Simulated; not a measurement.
# HgF: a single-point run

Aim: a sound single-point run of HgF. The structure is shown as the input types it.

Program: an electronic-structure code. Level of theory: density functional or hybrid calculation with the settings of its input, plane waves (as first typed). These are calculated values, not measurements.

2 further runs of the same task are left out: 2 that didn't finish.

## 1. Starting point

The structure is tetragonal, space group I4/mmm (No. 139). The conventional cell has a = 3.593 Å, b = 3.593 Å, c = 11.015 Å, α = 90.00°, β = 90.00°, γ = 90.00°. Hg (site symmetry 4mm) is surrounded by 1 F at 2.16 Å. F (site symmetry 4mm) has 1 Hg at 2.16 Å as nearest neighbours.

Coordinates:

```cif
data_structure
_symmetry_space_group_name_H-M 'I4/mmm'
_symmetry_Int_Tables_number 139
_cell_length_a 3.5927
_cell_length_b 3.5927
_cell_length_c 11.0147
_cell_angle_alpha 90.000
_cell_angle_beta 90.000
_cell_angle_gamma 90.000
_cell_volume 142.17
loop_
_atom_site_label
_atom_site_type_symbol
_atom_site_symmetry_multiplicity
_atom_site_Wyckoff_symbol
_atom_site_fract_x
_atom_site_fract_y
_atom_site_fract_z
_atom_site_occupancy
Hg1 Hg 4 e 0.00000 0.00000 0.11483 1
F1 F 4 e 0.00000 0.00000 0.31056 1
```

## 2. Input and run

File input.yaml:

```yaml
crystal:
  lattice:
    - [-1.7963348601, 1.7963348601, 5.5073681076]
    - [1.7963348601, -1.7963348601, 5.5073681076]
    - [1.7963348601, 1.7963348601, -5.5073681076]
  atoms:
    - { symbol: Hg, position: [0.1148333716, 0.1148333716, 0.0] }
    - { symbol: Hg, position: [0.8851666284, 0.8851666284, 0.0] }
    - { symbol: F, position: [0.3105602988, 0.3105602988, 0.0] }
    - { symbol: F, position: [0.6894397012, 0.6894397012, 0.0] }
kpoints:
  mp_grid: { grid: [8, 8, 8] }
hamiltonian:
  xc: pbesol
scf:
  occupations: { method: fixed }
  n_extra_bands: 5
  max_iter: 86
output:
  forces: true
  stress: true
  eigenvalues: true
basis:
  ecutwfc: 80
```

Command:

```bash
> dft run input.yaml --threads 4 --pin off --max-ram 3686MiB --backend cpu --events-out ev --progress --plain --runs-dir out
```

**Question.** How will this run end, and is anything wrong with its input?

The program finished normally, with warnings (band overlap at count, cutoff below recommended, metallic iterate). It gives a pressure of -147 GPa and a largest force of 6.3 eV/Å, which is large.

In the input, basis.ecutwfc is 80. The cutoff lies far under what these potentials need. The potentials' recommended cutoff is 420 eV.

The test: delete basis.ecutwfc (the default then holds).

Cost: of two timed runs behind this (inputs of 4 atoms), the shorter needed 0.76 s of wall time and the longer 1.8 s, on 4 threads (processor not recorded). Of these: PBEsol single point, 1.8 s. The program was a development build.
